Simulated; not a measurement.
## BaZrSi₃O₉: do the settings matter for the field gradients?

Cell: a Materials Project structure (computed, not necessarily an observed phase), atoms as given.

Space group P-6c2 (No. 188); a = 6.8701, c = 10.2055 Å, γ = 120.00°.

| site | Wyckoff | site symmetry | x | y | z |
| --- | --- | --- | --- | --- | --- |
| Ba | 2a | 3.2 | 0.0000 | 0.0000 | 0.0000 |
| Zr | 2e | 3.2 | 0.6667 | 0.3333 | 0.0000 |
| Si | 6k | m.. | 0.3914 | 0.4464 | 0.2500 |
| O11 | 12l | 1 | 0.9157 | 0.5910 | 0.1172 |
| O23 | 6k | m.. | 0.1389 | 0.4214 | 0.2500 |

One atom of each set is listed.

Reference run. All values are calculated (DFT, PBE, plane waves and PAW, scalar-relativistic, 420 eV cutoff, Γ-centred 4×4×3 k-points, Fermi–Dirac smearing 0.02 eV), not measured.

Task: The input is changed as follows: `hamiltonian.hubbard`: not typed → {sites: [{species: Zr, l: d, u_eff: 8.0}], double_counting: fll}. What happens to V_zz (10²¹ V/m²) and η?

Result: 

```tsv
site	V_zz reference	η reference	V_zz changed	η changed
Ba	11.89	0.00	11.53	0.00
Zr	-0.78	0.00	-0.66	0.00
Si	2.50	0.52	2.53	0.53
O11	5.43	0.42	5.90	0.56
O23	8.34	0.38	8.30	0.38
```

The largest change of V_zz is on O11, from 5.43 to 5.90. In per cent, |V_zz| changes by -3 on Ba, -15 on Zr, +2 on Si, 0 to +9 on O (all sites that start above 0.5). At these positions the changed run has forces up to 0.5 eV/Å, so its atoms aren't at their own equilibrium. SCF iterations: 8 and 10.

On the reference run: Without spin–orbit coupling (the program notes it for Ba and Zr) the gradients can shift by some per cent, and by up to a factor of two, as the program warns.

Run times: of two timed runs behind this (inputs of 28 atoms), the shorter took 70 s of wall time and the longer 87 s, on one thread of Arm Neoverse V1. Launch command: `dft run input.yaml --threads 1 --pin off --max-ram 2560MiB --backend cpu --events-out ev --progress --plain --runs-dir out`. The hosts were shared with other jobs. The program was a development build.
